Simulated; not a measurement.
Method: DFT PBE, scalar-relativistic, plane waves, PAW. Settings: cutoff 420 eV, Γ-centred meshes spaced at most about 0.3 Å⁻¹, and about 0.25 Å⁻¹ or finer for metals (2π included), Gaussian smearing. No spin polarisation.

Temperature and zero-point effects are left out.

Problem. Order these relaxed structures of SiB3 by energy, lowest first, with the energy over the lowest of them.
1.

```
CELL_PARAMETERS angstrom
-4.18857 6.29286 3.11117
4.18857 -6.29286 3.11117
4.18857 6.29286 -3.11117
ATOMIC_POSITIONS crystal
Si 0.31375 0.33295 0.51921
Si 0.68625 0.20546 0.01921
Si 0.84795 0.00225 0.84570
Si 0.31375 0.79454 0.98079
Si 0.68625 0.66705 0.48079
Si 0.65655 0.00225 0.65430
Si 0.34345 0.99775 0.34570
Si 0.15205 0.99775 0.15430
B 0.14906 0.72330 0.42576
B 0.11511 0.39209 0.50170
B 0.60961 0.38660 0.00170
B 0.88489 0.60791 0.49830
B 0.85094 0.27670 0.57424
B 0.88489 0.38660 0.27698
B 0.15347 0.48001 0.32331
B 0.65670 0.83016 0.17669
B 0.34330 0.16984 0.82331
B 0.20245 0.27670 0.92576
B 0.60961 0.60791 0.22302
B 0.84653 0.16984 0.32654
B 0.84653 0.51999 0.67669
B 0.11511 0.61340 0.72302
B 0.34084 0.27180 0.06904
B 0.70277 0.27180 0.43096
B 0.65670 0.48001 0.82654
B 0.39039 0.61340 0.99830
B 0.15347 0.83016 0.67346
B 0.65916 0.72820 0.93096
B 0.29723 0.72820 0.56904
B 0.39039 0.39209 0.77698
B 0.79755 0.72330 0.07424
B 0.34330 0.51999 0.17346
```

2.

```
CELL_PARAMETERS angstrom
2.92669 0.00000 0.00000
-1.46335 2.53459 0.00000
0.00000 0.00000 8.69062
ATOMIC_POSITIONS crystal
Si 0.00000 0.00000 0.00000
Si 0.00000 0.00000 0.50000
B 0.33333 0.66667 0.15564
B 0.66667 0.33333 0.65564
B 0.33333 0.66667 0.34436
B 0.66667 0.33333 0.84436
B 0.33333 0.66667 0.75000
B 0.66667 0.33333 0.25000
```

3.

```
CELL_PARAMETERS angstrom
3.13337 1.80905 4.35142
-3.13337 1.80905 4.35142
0.00000 -3.61811 4.35142
ATOMIC_POSITIONS crystal
Si 0.41252 0.41252 0.41252
Si 0.58748 0.58748 0.58748
Si 0.19852 0.19852 0.19852
Si 0.80148 0.80148 0.80148
B 0.05102 0.05102 0.60393
B 0.05102 0.60393 0.05102
B 0.60393 0.05102 0.05102
B 0.19059 0.72973 0.19059
B 0.19059 0.19059 0.72973
B 0.72973 0.19059 0.19059
B 0.94898 0.39608 0.94898
B 0.94898 0.94898 0.39608
B 0.39608 0.94898 0.94898
B 0.27027 0.80941 0.80941
B 0.80941 0.27027 0.80941
B 0.80941 0.80941 0.27027
```

Solution. 1 (0 meV/atom), 3 (342 meV/atom), 2 (453 meV/atom). Forms: cell 1 Imma; cell 3 R-3m; cell 2 P6_3/mmc. Counting B atoms around Si (those within 1.25 times the shortest such distance or 1.15 times the sum of covalent radii; a slash parts the counts of unlike sites): cell 1 has Si 2; cell 3 has Si 3/6; cell 2 has Si 6. Cell 1 holds Si–Si pairs (shortest 2.34 Å) and B–B nets (shortest 1.72 Å); cell 3 holds Si–Si pairs (shortest 2.28 Å) and B–B bonds in all directions (shortest 1.76 Å); cell 2 holds B–B nets (shortest 1.64 Å). Origin: cell 1, reached from a Materials Project cell; cell 2 and cell 3, invented.

Cells relaxed within their symmetry can be saddle points. Some candidate types were left out of the draw beforehand, so a known form may be missing.
